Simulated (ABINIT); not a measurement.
# MoP (P-6m2) in ABINIT: settings compared, part 2 of 2

ABINIT 10.8.3 (patched build). The steps go on from the part before.

## Step 3: Band structure, PBE

run.abi

```
# Datasets: ground state, then fixed potential
ndtset 2

# Pseudopotentials
pp_dirpath "./"
pseudos "Mo.GGA_PBE-JTH.xml, P.GGA_PBE-JTH.xml"

# Structure
acell 6.0905872997 6.0905872997 6.0301160637
rprim
     1.0000000000     0.0000000000     0.0000000000
    -0.5000000000     0.8660254038     0.0000000000
     0.0000000000     0.0000000000     1.0000000000
ntypat 2
znucl 42 15
natom 2
typat 1 2
xred
     0.0000000000     0.0000000000     0.0000000000
     0.3333333333     0.6666666667     0.5000000000

# Plane-wave basis
ecut 20.0
pawecutdg 40.0

# Exchange and correlation
ixc 11

# Bands and occupations
occopt 3
tsmear 0.00183747

# SCF cycle
nstep 100

# Output
iomode 3
prtwf 0
prteig 0
prtebands 0
prtden1 1

# Dataset 1
kptopt1 1
ngkpt1 10 10 8
nshiftk1 1
shiftk1 0.0 0.0 0.0
nband1 14
tolvrs1 1.0e-9

# Dataset 2: bands along G-M-K-G-A-L-H-A
iscf2 -2
getden2 1
nband2 18
nbdbuf2 2
tolwfr2 1.0e-12
kptopt2 -7
ndivsm2 6
prteig2 1
kptbounds2
     0.0000000000     0.0000000000     0.0000000000
     0.5000000000     0.0000000000     0.0000000000
     0.3333333333     0.3333333333     0.0000000000
     0.0000000000     0.0000000000     0.0000000000
     0.0000000000     0.0000000000     0.5000000000
     0.5000000000     0.0000000000     0.5000000000
     0.3333333333     0.3333333333     0.5000000000
     0.0000000000     0.0000000000     0.5000000000
```

Potentials or basis: JTH PAW PBE v2.0.

The run is started by

```sh
> abinit run.abi > log 2>&1
```

run.abo:

```text
.Version 10.8.3 of ABINIT
 DATASET    1 : space group P-6 m 2 (#187); Bravais hP (primitive hexag.)
================================================================================
 Values of the parameters that define the memory need for DATASET  1.
     intxc =       0    ionmov =       0      iscf =      17    lmnmax =      18
     lnmax =       6     mgfft =      27  mpssoang =       3    mqgrid =    3001
     natom =       2  nloc_mem =       2    nspden =       1   nspinor =       1
    nsppol =       1      nsym =      12    n1xccc =       1    ntypat =       2
    occopt =       3   xclevel =       2
       mpw =         839          nfft =       19683          nkpt =          70
 PAW method is used; the additional fine FFT grid is defined by:
   mgfftf=        36    nfftf =     46656
================================================================================
================================================================================

 DATASET    2 : space group P-6 m 2 (#187); Bravais hP (primitive hexag.)
================================================================================
 Values of the parameters that define the memory need for DATASET  2.
     intxc =       0    ionmov =       0      iscf =      -2    lmnmax =      18
     lnmax =       6     mgfft =      27  mpssoang =       3    mqgrid =    3001
     natom =       2  nloc_mem =       2    nspden =       1   nspinor =       1
    nsppol =       1      nsym =      12    n1xccc =       1    ntypat =       2
[... 833 lines left out ...]
  -1.76582   -0.81585   -0.81080   -0.80876   -0.01395    0.31577    0.35712    0.37495
   0.40676    0.48790    0.55514    0.58512    0.61002    0.73075    0.79569    0.85878
   0.87232    0.94061
 kpt#   5, nband= 18, wtk=  1.00000, kpt=  0.2000  0.0000  0.0000 (reduced coord)
[... 233 lines left out ...]
   0.40908    0.43836    0.53841    0.57659    0.62151    0.81313    0.82985    0.91027
   0.96579    0.99957
 kpt#  64, nband= 18, wtk=  1.00000, kpt=  0.0556  0.0556  0.5000 (reduced coord)
  -1.76522   -0.82674   -0.80826   -0.80746    0.06194    0.20232    0.37436    0.37716
   0.41548    0.42935    0.53542    0.58265    0.60568    0.79527    0.81682    0.93051
   1.00217    1.00538
 kpt#  65, nband= 18, wtk=  1.00000, kpt=  0.0278  0.0278  0.5000 (reduced coord)
  -1.76529   -0.82693   -0.80747   -0.80727    0.06126    0.19711    0.38129    0.38174
   0.42033    0.42395    0.53328    0.58878    0.59515    0.77997    0.80657    0.95296
   1.00032    1.01454
 kpt#  66, nband= 18, wtk=  1.00000, kpt=  0.0000  0.0000  0.5000 (reduced coord)
  -1.76532   -0.82699   -0.80720   -0.80720    0.06104    0.19532    0.38353    0.38353
   0.42215    0.42215    0.53250    0.59145    0.59145    0.77402    0.80280    0.96694
   0.99990    0.99990

== END DATASET(S) ==============================================================
================================================================================

 -outvars: echo values of variables after computation  --------
            acell      6.0905872997E+00  6.0905872997E+00  6.0301160637E+00 Bohr
           etotal1    -7.5561272073E+01
            fcart1    -0.0000000000E+00 -0.0000000000E+00 -0.0000000000E+00
                      -0.0000000000E+00 -0.0000000000E+00 -0.0000000000E+00
            rprim      1.0000000000E+00  0.0000000000E+00  0.0000000000E+00
                      -5.0000000000E-01  8.6602540380E-01  0.0000000000E+00
                       0.0000000000E+00  0.0000000000E+00  1.0000000000E+00
           strten1    -1.0108048697E-04 -1.0108048748E-04 -8.3840699405E-05
                       0.0000000000E+00  0.0000000000E+00  0.0000000000E+00
           xangst      0.0000000000E+00  0.0000000000E+00  0.0000000000E+00
                      -4.5130729560E-16  1.8607999164E+00  1.5954999989E+00
             xred      0.0000000000E+00  0.0000000000E+00  0.0000000000E+00
                       3.3333333333E-01  6.6666666667E-01  5.0000000000E-01
 Calculation completed.
```

What came out:

```yaml
Free_energy: -2056.1270 eV
Pressure: 2.8 GPa
Band_gap_on_the_k_mesh: none (metal or under the smearing width)
Valence_electrons_inside_the_program's_atomic_spheres: Mo 11.34; P 1.59
```

Levels at the corners of the path, in eV from the Fermi level:
```
point  band 7  band 8  band 9  band 10  band 11  band 12  band 13  band 14
    Γ   -3.29   -3.29   -0.71     0.29     0.29     4.14     4.14     5.57
    M   -3.93   -3.72   -1.27    -0.41     1.73     2.38     4.66     6.13
    K   -5.25   -3.75   -1.50    -0.06     0.69     0.81     6.85     8.84
    Γ   -3.29   -3.29   -0.71     0.29     0.29     4.14     4.14     5.57
    A   -2.71   -2.71   -1.66    -1.66     1.34     2.95     2.95     7.92
    L   -5.29   -4.42   -1.04     1.45     1.86     3.56     5.07     6.21
    H   -5.69   -3.25   -1.30     1.56     3.31     4.24     4.28     4.98
    A   -2.71   -2.71   -1.66    -1.66     1.34     2.95     2.95     7.92
```

## Step 4: Band structure, PBEsol

Edit run.abi of step 3 so:

```diff
@@ -5,10 +5,10 @@
 pp_dirpath "./"
-pseudos "Mo.GGA_PBE-JTH.xml, P.GGA_PBE-JTH.xml"
+pseudos "Mo.upf, P.upf"
 
 # Structure
-acell 6.0905872997 6.0905872997 6.0301160637
+acell 3*1.0 Angstrom
 rprim
-     1.0000000000     0.0000000000     0.0000000000
-    -0.5000000000     0.8660254038     0.0000000000
-     0.0000000000     0.0000000000     1.0000000000
+     3.2230000000     0.0000000000     0.0000000000
+    -1.6115000000     2.7911998764     0.0000000000
+     0.0000000000     0.0000000000     3.1910000000
 ntypat 2
@@ -22,7 +22,6 @@
 # Plane-wave basis
-ecut 20.0
-pawecutdg 40.0
+ecut 40.0
 
 # Exchange and correlation
-ixc 11
+ixc -116133
 
@@ -30,3 +29,3 @@
 occopt 3
-tsmear 0.00183747
+tsmear 0.05 eV
 
@@ -48,3 +47,3 @@
 nband1 14
-tolvrs1 1.0e-9
+tolvrs1 1.0e-10
```

Potentials or basis: PseudoDojo NC SR PBEsol v0.4 stringent.

The run is started by

```sh
> abinit run.abi > log 2>&1
```

It converged, with:

* Free energy: -2102.1821 eV
* Pressure: -3.7 GPa
* Band gap on the k mesh: none (metal or under the smearing width)
* Valence electrons inside the program's atomic spheres: Mo 10.59; P 2.90

Stress tensor (GPa, compression positive):
```
-3.30  0.00  0.00
 0.00 -3.30  0.00
 0.00  0.00 -4.52
```

Levels at the corners of the path, in eV from the Fermi level:
```tsv
point	band 6	band 7	band 8	band 9	band 10	band 11	band 12	band 13	band 14	band 15
Γ	-4.21	-3.29	-3.29	-0.68	0.29	0.29	4.16	4.16	5.53	8.95
M	-7.26	-3.92	-3.76	-1.24	-0.41	1.73	2.37	4.67	6.11	8.34
K	-6.57	-5.26	-3.73	-1.51	-0.06	0.67	0.81	6.86	8.82	10.84
Γ	-4.21	-3.29	-3.29	-0.68	0.29	0.29	4.16	4.16	5.53	8.95
A	-7.85	-2.70	-2.70	-1.67	-1.67	1.33	2.96	2.96	7.88	8.66
L	-6.13	-5.28	-4.42	-1.05	1.45	1.84	3.56	5.04	6.19	6.71
H	-6.89	-5.69	-3.23	-1.32	1.54	3.32	4.24	4.24	4.97	5.52
A	-7.85	-2.70	-2.70	-1.67	-1.67	1.33	2.96	2.96	7.88	8.66
```

## Step 5: Summary

| level | potentials or basis | cutoff (eV) | fine-grid cutoff | gap on the mesh (eV) | pressure (GPa) |
| --- | --- | --- | --- | --- | --- |
| WC | JTH PAW PBE v2.0 | 544 | 1088.46 eV | none | -1.8 |
| PBE | JTH PAW PBE v2.0 | 544 | 1088.46 eV | none | 2.8 |
| PBEsol | PseudoDojo NC SR PBEsol v0.4 stringent | 1088 | - | none | -3.7 |

Alike in all rows: task band structure; no spin polarisation; cell as given; k mesh 10 × 10 × 8; smearing fermi-dirac 0.05 eV.

Caveats: the PAW data sets were made with another functional, which shifts forces and pressure a little (some runs).

Absolute energies hang on the potentials; compare differences alone.
